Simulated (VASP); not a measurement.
A calculation with VASP 6.6.1 of CdI2 (ASE script, structure by space group and Wyckoff sites):

The input run.py:

```python
from ase.calculators.vasp import Vasp
from ase.dft.bandgap import bandgap
from ase.spacegroup import crystal

atoms = crystal(
    ['I', 'Cd'],
    basis=[[0.6666666667, 0.3333333333, 0.7508], [0.0, 0.0, 0.0]],
    spacegroup=164,
    setting=1,
    cellpar=[4.244, 4.244, 6.859, 90.0, 90.0, 120.0],
    primitive_cell=True,
)
calc = Vasp(
    directory='calc',
    xc='pbe',
    pp='PBE',
    setups='recommended',
    pp_version='54',
    prec='Accurate',
    encut=520,
    ediff=1e-06,
    ismear=0,
    sigma=0.05,
    lreal=False,
    lasph=True,
    nelm=80,
    algo='Normal',
    isif=2,
    lwave=False,
    lcharg=False,
    kpts=[7, 7, 4],
    gamma=True,
)
atoms.calc = calc

print('energy (eV):', atoms.get_potential_energy())
print('free energy (eV):', atoms.get_potential_energy(force_consistent=True))
print('forces (eV/A):')
print(atoms.get_forces())
print('stress (eV/A^3, Voigt):', atoms.get_stress())
print('Fermi level (eV):', calc.get_fermi_level())
gap, top, bottom = bandgap(calc)
print('band gap (eV):', gap, 'from (spin, k, band)', top, 'to', bottom)
```

Potentials or basis: VASP PAW PBE potentials, release 54 (I, Cd).

Launch:

```sh
$ python run.py
```

**Question.** Write the same calculation in another form: native input, structure from a POSCAR.

**Answer.** As run:

Contents of INCAR:

```
SYSTEM = CdI2
ALGO = Normal
EDIFF = 1E-6
ENCUT = 520
GGA = PE
ISIF = 2
ISMEAR = 0
LASPH = .True.
LCHARG = .False.
LREAL = .False.
LWAVE = .False.
NBANDS = 20
NELM = 60
PREC = Accurate
SIGMA = 0.05
```

File KPOINTS:

```
k-points
0
Gamma
  7 7 4
  0 0 0
```

File POSCAR:

```
CdI2
1.0
    4.2440000000      0.0000000000      0.0000000000
   -2.1220000000      3.6754118137      0.0000000000
    0.0000000000      0.0000000000      6.8590000000
I Cd
2 1
Direct
    0.6666666667      0.3333333333      0.7508000000
    0.3333333333      0.6666666667      0.2492000000
    0.0000000000      0.0000000000      0.0000000000
```

Potentials or basis: VASP PAW PBE potentials, release 54 (I, Cd).

Run with:

```sh
$ cat potpaw_PBE.54/I/POTCAR potpaw_PBE.54/Cd/POTCAR > POTCAR
$ mpirun -np 1 vasp_std > vasp.out
```

Both were run:

|  | ASE script, structure by space group and Wyckoff sites | native input, structure from a POSCAR |
| --- | --- | --- |
| Pressure | 2.0 GPa | 2.0 GPa |
| Largest force | 0.144 eV/Å | 0.144 eV/Å |
| Band gap on the k mesh | 2.41 eV, indirect (least direct gap 2.61 eV) | 2.41 eV, indirect (least direct gap 2.61 eV) |

Keys that steer only the numerical path or the files written may differ.

Caveat: spin-orbit coupling is left out, which moves the levels of the heavy elements; an odd mesh through Γ misses points on the zone boundary, where band edges often lie; this functional lacks dispersion, which binds the layers, so the pressure and a relaxed spacing across them are unreliable.

Time and hardware: of two timed runs behind this (PBE single point; inputs of 3 atoms), the shorter took 61 s of wall time and the longer 72 s, on one MPI rank of Intel Xeon Platinum 8375C (Ice Lake). The hosts were shared with other jobs.
